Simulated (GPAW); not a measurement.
Runs of GPAW 26.7.0 on ScF3. It takes space group Pm-3m (No. 221, cubic). The conventional cell has a = 4.012 Å, b = 4.012 Å, c = 4.012 Å, α = 90.00°, β = 90.00°, γ = 90.00°. Sc (site symmetry m-3m) is surrounded by 6 F at 2.01 Å. Around F (site symmetry 4/mmm) lie 2 Sc at 2.01 Å. 

| level | gap on the mesh (eV) | pressure (GPa) | relaxed volume (Å³/atom) |
| --- | --- | --- | --- |
| revPBE+D3(BJ)+ATM | 6.25 | 0.1 | (b) |
| revPBE+D3 | 6.24 | 0.1 | 16.64 |
| revPBE+D3(op) | 6.25 | 0.1 | (a) |
| revPBE+D3(BJ) | 6.26 | 0.1 | 16.59 |
| revPBE+D4 | 6.27 | 0.1 | 16.56 |

Alike in all rows: task relaxation of cell and atoms; potentials or basis the program's PAW data sets (release 1.2.1) made for this functional, pw; no spin polarisation; cell relaxed; k mesh 7 × 7 × 7; cutoff (eV) 800; smearing fermi-dirac 0.05 eV.

**Question.** Fill in the values left out.

**Answer.** (a) 16.61; (b) 16.60.

Caveats: the real-space grid changes only in steps as the cell moves; an odd mesh through Γ misses points on the zone boundary, where band edges often lie.

Cost: 5 timed runs behind this (inputs of 4 atoms) needed 91 to 95 s of wall time each (median 92 s), on one thread of Arm Neoverse V2. Of these: revPBE+D3 cell relaxation, 91 s; revPBE+D3(BJ) cell relaxation, 92 s; revPBE+D4 cell relaxation, 95 s. Each time covers all that its run computed. The hosts were shared, so the times are rough.
